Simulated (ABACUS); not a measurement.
The system is VO2.

```
V O
1.0
     2.51207   -1.53360    0.00000
     2.51207    1.53360    0.00000
    -1.55291    0.00000    4.80323
V O
1 2
Direct
  0.00000 0.00000 0.00000
  0.26167 0.26167 0.79892
  0.73833 0.73833 0.20108
```

The cell comes from a database or a generator and needn't be the stable form of this composition.

Base run:

| Item | Value |
| --- | --- |
| Program | ABACUS 3.10.1 |
| Functional | SOGGA |
| Potentials or basis | SG15 ONCV 1.2 PBE |
| Cutoff | 1143 eV |
| Density cutoff | 4572 eV |
| Basis | plane waves |
| k mesh | 10 × 10 × 6 |
| Occupations | fermi-dirac, width 0.05 eV |
| Spin | collinear spin, ferromagnetic start |
| Starting moments | [2.0, 0.0, 0.0] μB |

Its results: band gap on the k mesh none (metal or under the smearing width); pressure -13.2 GPa; net moment 1.00 μB per cell; largest force 0.770 eV/Å.

**Question.** After a change of settings the same cell gave: band gap on the k mesh none (metal or under the smearing width); pressure -7.4 GPa; net moment 1.00 μB per cell; largest force 0.559 eV/Å. Which change was it?
A. functional from SOGGA to PW91
B. functional from SOGGA to LDA
C. functional from SOGGA to PBEsol

**Answer.** A.

PW91 binds less tightly than SOGGA, so the same cell stands under more pressure.

Caveats: the potentials were made for another functional, which shifts forces and pressure; semilocal functionals often make such compounds metallic where correlation or magnetic order opens a gap, which also shifts bond lengths.

Wall-clock times with 3 atoms in the input: PW91 single point, 3.7 min; LDA single point, 3.7 min; PBE single point, 4.1 min; PBEsol single point, 5.1 min; SOGGA single point, 5.2 min. They ran on 4 MPI ranks of AMD EPYC (Zen 3). Launch command: `OMP_NUM_THREADS=1 mpirun -np 4 abacus > log`. This isn't a like-for-like benchmark. The hosts were shared with other jobs, which can slow a run.
